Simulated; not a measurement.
# TaSeS (P3m1): equation of state

Aim: energy against volume of TaSeS in PBEsol, for its equilibrium volume and stiffness.

Program: an electronic-structure code. These are calculated values, not measurements. Logs are shortened: lines on timing, memory, paths and dates and some standing lists are left out, and cuts for length are marked.

### Step 1. The crystal as given

Symmetry: P3m1, No. 156, trigonal system. The conventional cell has a = 3.433 Å, b = 3.433 Å, c = 6.400 Å, α = 90.00°, β = 90.00°, γ = 120.00°. Ta (site symmetry 3m) is surrounded by 3 S at 2.49 Å and 3 Se at 2.62 Å. Around Se (site symmetry 3m) lie 3 Ta at 2.62 Å. S (site symmetry 3m) has 3 Ta at 2.49 Å as nearest neighbours.

The cell comes from a database or a generator and needn't be the stable form of this composition.

### Step 2. Equation of state, PBEsol

Potentials or basis: all-electron LAPW, scalar-relativistic.

No new run: the results of the series are fitted here.

What came out:

| Property | Result |
| --- | --- |
| Equilibrium volume | 20.94 Å³/atom |
| Bulk modulus at fixed shape and positions | 121 GPa |
| Pressure derivative of the bulk modulus | 4.2 |

Energy against volume, from the lowest point:
```
volume (Å³/atom)  energy (meV/atom)
          20.471               4.14
          20.907               0.00
          21.342               2.74
          21.778              11.65
          22.213              26.12
          22.649              45.57
          23.085              69.49
```

Caveat: the cell was scaled at fixed shape and fractional positions, which overstates the stiffness of a crystal with free parameters, most of all of layers and chains; this functional lacks dispersion, which binds the layers, so the pressure and a relaxed spacing across them are unreliable. Spin-orbit coupling is left out, which matters for the levels of Ta.

The PBEsol equation of state behind this (3 atoms in its input) took 3.3 min (wall time) on 2 threads of Arm Neoverse V2. The host was shared with other jobs. The program was a development build.
